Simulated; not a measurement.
## TiSi under changes of volume

One of the cells (14.684 Å³/atom); the others are scaled copies at fixed shape and fractional positions:

```
Ti Si
1.0
     3.79895    0.00000    0.00000
     0.00000    1.80670    2.13948
     0.00000   -1.80670    2.13948
Ti Si
1 1
Direct
  0.00000 0.04484 0.04484
  0.50000 0.55666 0.55666
```

The cell comes from a database or a generator and needn't be the stable form of this composition.

```yaml
Program: an electronic-structure code
Functional: r2SCAN
Potentials_or_basis: all-electron LAPW, scalar-relativistic
Cutoff: 238 eV (chosen from the basis error)
Basis_error_allowed: 0.001 eV/atom
k_mesh: 7 × 10 × 10
Occupations: fermi-dirac, width 0.05 eV
Spin: no spin polarisation
```

```tsv
volume (Å³/atom)	energy over the lowest point (meV/atom)	pressure (GPa)	largest force (eV/Å)
13.803	14.99	7.5	0.068
14.097	4.44	4.0	0.061
14.391	0.00	0.9	0.054
14.684	1.08	-2.0	0.047
14.978	7.14	-4.6	0.040
15.272	?	?	?
15.566	32.31	-9.0	0.027
```

Q: What does the run at 15.272 Å³/atom give?

A: Energy over the lowest point 17.70 meV/atom; pressure -6.9 GPa; largest force 0.033 eV/Å.

Worked out: A Birch-Murnaghan fit of order 3 (a polynomial in V^(-2/3)) to the other rows has its minimum at 14.48 Å³/atom with B0 = V·E''(V) = 144 GPa and B' = 4.1 at fixed shape and positions, which overstates the stiffness. It gives 17.69 meV/atom at 15.272 Å³/atom, against the run's 17.70, and -dE/dV = -6.9 GPa, against -6.9.

Energies are extrapolated to zero smearing.

Cost: 7 timed runs behind this (r2SCAN single point; inputs of 2 atoms) needed 45 to 50 s of wall time each (median 49 s), on one thread of Arm Neoverse N1. Launch command: `dft run input.yaml --threads 1 --pin off --max-ram 3072MiB --backend cpu --events-out ev --progress --plain --runs-dir out`. The hosts were shared with other jobs. The program was a development build.
